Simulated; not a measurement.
## ScCd: a sublattice moved along a line

The calculation used an electronic-structure code, DFT r2SCAN, scalar-relativistic, plane waves, PAW. Settings: plane waves to 500 eV, k-mesh 14×14×14 (Γ-centred), Gaussian smearing 0.15 eV. No spin polarisation. Energies are free energies at this smearing, counted from the undisturbed cell; pressure is positive in compression.

Reference structure (as given, not relaxed at this level; it stands at -0.3 GPa, and it needn't be the usual structure):

```yaml
crystal:
  lattice:
    - [3.52626, 0.00000, 0.00000]
    - [0.00000, 3.52626, 0.00000]
    - [0.00000, 0.00000, 3.52626]
  atoms:
    - { symbol: Sc, position: [0.50000, 0.50000, 0.50000] }
    - { symbol: Cd, position: [0.00000, 0.00000, 0.00000] }
```

Every Sc atom is moved by x along the Cartesian unit vector (0.577, 0.577, 0.577); the cell and all other atoms stay fixed. The cell is metallic on the mesh throughout.

| x (Å) | ΔE (meV/cell) | force along x on the moved atoms (eV/Å) | pressure (GPa) |
| --- | --- | --- | --- |
| -0.2000 | 73.5 | 0.75 | 0.5 |
| -0.1000 | 18.0 | 0.36 | -0.1 |
| 0.0000 | 0.0 | 0.00 | -0.3 |
| 0.1500 | 40.9 | -0.55 | 0.2 |

Run times: 4 of the runs behind this (r2SCAN single point; inputs of 2 atoms) took 9.8 to 37 s of wall time each, on one thread (processor not recorded). The program was a development build.
